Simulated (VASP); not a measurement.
Runs of VASP 6.6.1 on GeSe. Symmetry: Pnma, No. 62, orthorhombic system. Conventional cell: a = 10.790 Å, b = 3.820 Å, c = 4.380 Å, α = 90.00°, β = 90.00°, γ = 90.00°. Se (site symmetry m) is surrounded by 3 Ge at 2.54 to 2.58 Å. Ge (site symmetry m) is surrounded by 3 Se at 2.54 to 2.58 Å. 

```csv
task,level,potentials or basis,smearing,further INCAR settings,gap on the mesh (eV),pressure (GPa),largest force (eV/Å)
band structure,PBE,"VASP PAW PBE potentials, release 64 (Se, Ge_d)",fermi-dirac 0.05 eV,ALGO = Normal; EDIFF = 1e-07,0.63,-,-
single point,PBE,"VASP PAW PBE potentials, release 64 (Se, Ge_d)",gaussian 0.011 eV,ALGO = Fast; EDIFF = 1e-06,0.63,(a),0.26
band structure,LDA,"VASP PAW LDA potentials, release 64 (Se, Ge_d)",fermi-dirac 0.05 eV,ALGO = Fast; EDIFF = 1e-07,0.57,(b),0.17
band structure,PBEsol,"VASP PAW PBE potentials, release 64 (Se, Ge_d)",fermi-dirac 0.05 eV,ALGO = Fast; EDIFF = 1e-07,0.57,0.0,0.21
```

Alike in all rows: no spin polarisation; cell as given; k mesh 3 × 7 × 6; cutoff (eV) 520.

**Question.** Fill in the values left out.

**Answer.** (a) 3.3; (b) -1.5.

Caveats: an odd mesh through Γ misses points on the zone boundary, where band edges often lie (some runs); the PAW data sets were made with another functional, which shifts forces and pressure a little (some runs).

A k mesh can miss the band edges, and the runs leave out spin-orbit coupling on Ge, Se.

Wall-clock times with 8 atoms in the input: PBE single point, 3.3 min; PBE band structure, 14 min; PBEsol band structure, 15 min; LDA band structure, 15 min. They ran on one MPI rank of Intel Xeon Platinum 8488C (Sapphire Rapids). Launch command: `mpirun -np 1 vasp_std > vasp.out`. This isn't a like-for-like benchmark. The hosts were shared with other jobs, which can slow a run.
